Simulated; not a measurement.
A 3-atom cell of ZrSe₂ started from a crystallographic database, relaxed with r2SCAN+rVV10, was run under altered settings. All numbers are computed, without spin polarisation but where a row says otherwise.

```yaml
crystal:
  lattice:
    - [3.78939, 0.00000, 0.00000]
    - [-1.89469, 3.28170, 0.00000]
    - [0.00000, 0.00000, 6.18068]
  atoms:
    - { symbol: Zr, position: [0.00000, 0.00000, 0.00000] }
    - { symbol: Se, position: [0.33333, 0.66667, 0.25375] }
    - { symbol: Se, position: [0.66667, 0.33333, 0.74625] }
```

The base run's other keys:
```yaml
kpoints:
  mp_grid: { grid: [6, 6, 2] }
hamiltonian:
  xc: hse06
scf:
  occupations: { method: fixed }
  n_extra_bands: 4
```

It takes 20 iterations with 1521 plane waves at 420 eV and 14 k points, and leaves a mean stress of +0.35 GPa. The gap over this mesh is 0.960 eV. It ran on 4 threads of Arm Neoverse N1 (shared host).

Outcomes, with energy and stress as changes against the base:

| setting | outcome | ΔF (meV/atom) | Δ mean stress (GPa) | gap on the mesh (eV) | iterations | wall time |
| --- | --- | --- | --- | --- | --- | --- |
| PBE hybrid, exx coeff 0.75, unscreened | converged | – | -1.9 | 4.702 | 26 | 38 s |
| PBE hybrid, exx coeff 0.4, omega 0.2078 1/Å | converged | – | -0.6 | 1.418 | 24 | 33 s |
| PBE hybrid, exx coeff 0.3, omega 0.5 1/Å | converged | – | +0.3 | 0.651 | 21 | 32 s |
| PBE hybrid, exx coeff 0.2, omega 0.1 1/Å | converged | – | +0.2 | 1.044 | 20 | 31 s |
| scf.occupations: cold 0.001 | converged | 0.0 | 0.0 | 0.960 | 20 | 31 s |
| scf.max_iter: 3 | not converged | – | – | – | 3 | 2.7 s |

A dash marks a value that wasn't obtained or can't be compared. Stress is positive in compression. The base took 32 s. The base's mesh is coarse for a hybrid, so its own values aren't converged.

- PBE hybrid, exx coeff 0.75, unscreened. That is 75 % exact exchange, at all ranges, against HSE06's 25 % screened at 0.208 1/Å. The mean stress moves by -1.9 GPa and the gap on the mesh by +3.742 eV (to 4.702). Totals of different functionals aren't comparable.
- PBE hybrid, exx coeff 0.4, omega 0.2078 1/Å. That is 40 % exact exchange, screened with ω = 0.2078 1/Å, against HSE06's 25 % screened at 0.208 1/Å. The mean stress moves by -0.6 GPa and the gap on the mesh by +0.458 eV (to 1.418). Totals of different functionals aren't comparable.
- PBE hybrid, exx coeff 0.3, omega 0.5 1/Å. That is 30 % exact exchange, screened with ω = 0.5 1/Å, against HSE06's 25 % screened at 0.208 1/Å. The mean stress moves by +0.3 GPa and the gap on the mesh by -0.309 eV (to 0.651). Totals of different functionals aren't comparable.
- PBE hybrid, exx coeff 0.2, omega 0.1 1/Å. That is 20 % exact exchange, screened with ω = 0.1 1/Å, against HSE06's 25 % screened at 0.208 1/Å. The mean stress moves by +0.2 GPa and the gap on the mesh by +0.084 eV (to 1.044). Totals of different functionals aren't comparable. The program warns that on this mesh the truncation of the exchange isn't bounded, so part of the change can be an error of the mesh.
- scf.max_iter: 3. No converged result was reached. It stopped after 3 iterations; the base needs 20. Nothing that it printed is a property of the solid. Error: did not converge after 3 iterations: dr2 = 3.90e-4 (threshold 1.00e-7), under the density mixer `msr1`, which `scf.mixing.algorithm: auto` chose by the deck's other keys (type `scf.mixing.algorithm: msr1` to keep it); this SCF is the semilocal warm-up of a hybrid solve, ahead of its exchange loop […]

Within 1 meV an atom, 0.1 GPa and 0.005 eV of the base stay: scf.occupations: cold 0.001.

Spin-orbit coupling is left out.

The stress of a hybrid is loosely converged in these runs.

The meshes of the hybrids are coarse, so their gaps aren't converged to the digits shown.
